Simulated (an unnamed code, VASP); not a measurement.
# One calculation of MgSb, two programs

INCAR

```
SYSTEM = MgSb
PREC = Accurate ; ENCUT = 600
EDIFF = 1E-7 ; ISMEAR = 0
SIGMA = 0.1 ; LREAL = .FALSE.
LASPH = .TRUE. ; NELM = 100
ALGO = Normal ; ISIF = 3
LWAVE = .FALSE. ; LCHARG = .FALSE.
GGA = PE ; IVDW = 12
IBRION = 2 ; NSW = 70
EDIFFG = -0.005
```

Contents of KPOINTS:

```
regular mesh
0
G
  12 12 12
  0 0 0
```

The input POSCAR:

```
MgSb
1.0
    0.0000000000      2.9717462872      2.9717462872
    2.9717462872      0.0000000000      2.9717462872
    2.9717462872      2.9717462872      0.0000000000
Mg Sb
1 1
Direct
    0.0000000000      0.0000000000      0.0000000000
    0.5000000000      0.5000000000      0.5000000000
```

Input for the unnamed code:

```yaml
crystal:
  lattice:
    - [0.0, 2.9717462872, 2.9717462872]
    - [2.9717462872, 0.0, 2.9717462872]
    - [2.9717462872, 2.9717462872, 0.0]
  atoms:
    - { symbol: Mg, position: [0.0, 0.0, 0.0] }
    - { symbol: Sb, position: [0.5, 0.5, 0.5] }
basis:
  ecutwfc: 420
kpoints:
  mp_grid: { grid: [12, 12, 12] }
hamiltonian:
  xc: pbe
  dispersion: d3bj
scf:
  occupations: { method: gaussian, width: 0.1 }
output:
  forces: true
  stress: true
  eigenvalues: true
relax:
  adjacent_minimum: "off"
  f_tol: 0.005
  max_steps: 50
  cell: { stress_tol: 0.05 }
```

Alike in both runs: task relaxation of cell and atoms; functional PBE; dispersion D3(BJ); k mesh 12 × 12 × 12; occupations gaussian, width 0.1 eV; no spin polarisation.

|  | VASP | unnamed code |
| --- | --- | --- |
| version | VASP 6.6.1 | unnamed code |
| potentials or method | VASP PAW PBE potentials, release 64 (Mg, Sb) | scalar-relativistic, plane waves, PAW |
| plane-wave cutoff (eV) | 600 | 420 |
| valence electrons in the cell | 7 | 25 |

|  | VASP | unnamed code | unnamed code less VASP |
| --- | --- | --- | --- |
| gap on the k mesh at the Fermi level, each at its own relaxed structure (eV) | none | none | - |
| relaxed volume (Å³/atom) | 24.92 | 24.92 | 0.000 |
| relaxed cell length with the largest relative difference (Å) | 4.131 | 4.131 | 0.0000 |
| energy change over the relaxation (meV/atom) | -10 | -10 | +0.1 |

A gap of «none» marks a metal or a gap that the smearing closes. The two sets of potentials don't hold the same shells in valence.

Caveats: pairwise dispersion overbinds metals, which lowers pressure and volume. Spin-orbit coupling is left out, which matters for the levels of Sb.

Cost of the runs:

|  | unnamed code | VASP |
| --- | --- | --- |
| wall time | 28 s | not given |
| run on | 1 thread | 1 core |
| processor | Arm Neoverse N1 | Intel Xeon Platinum 8259CL (Skylake/Cascade Lake) |
| launch command | `dft run input.yaml --threads 1 --pin off --max-ram 2560MiB --backend cpu --events-out ev --progress --plain --runs-dir out` | `mpirun -np 1 vasp_std > vasp.out` |

Each run was timed once on a shared host, so it is rough. The unnamed code's time covers its whole relaxation, of 5 steps. The unnamed code was a development build.
